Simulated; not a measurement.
CaF2:

```
Ca F
1.0
     3.53250    0.00000    0.00000
     0.00000    4.16744    0.00000
     0.00000    0.00000    5.97778
Ca F
2 4
Direct
  0.00000 0.85503 0.20191
  0.00000 0.14497 0.70191
  0.50000 0.91036 0.48008
  0.00000 0.36682 0.35101
  0.00000 0.63318 0.85101
  0.50000 0.08964 0.98008
```

The cell comes from a database or a generator and needn't be the stable form of this composition.

Base run:

| Quantity | Value |
| --- | --- |
| Program | unnamed code |
| Functional | LDA |
| Potentials or basis | all-electron LAPW, scalar-relativistic |
| Cutoff | 271 eV |
| Density cutoff | 1084 eV |
| Basis error allowed | 0.002 eV/atom |
| k mesh | 8 × 7 × 5 |
| Occupations | fermi-dirac, width 0.05 eV |
| Spin | no spin polarisation |

Its results: band gap on the k mesh 5.95 eV, indirect (least direct gap 6.33 eV); pressure -7.6 GPa; largest force 0.196 eV/Å.

Q: The run is repeated on the same cell with these changes: functional from LDA to PBEsol. What comes out?

A: Band gap on the k mesh 6.16 eV, indirect (least direct gap 6.54 eV); pressure -3.6 GPa; largest force 0.112 eV/Å.

PBEsol binds less tightly than LDA, so the same cell stands under more pressure.

Not every run made on this cell is shown here.

Wall time of the runs with 6 atoms in the input: LDA band structure, 50 s; PBEsol band structure, 55 s. They ran on 4 threads of Intel Xeon at 2.5 GHz (Skylake/Cascade Lake). This isn't a like-for-like benchmark. The hosts were shared with other jobs. The program was a development build.
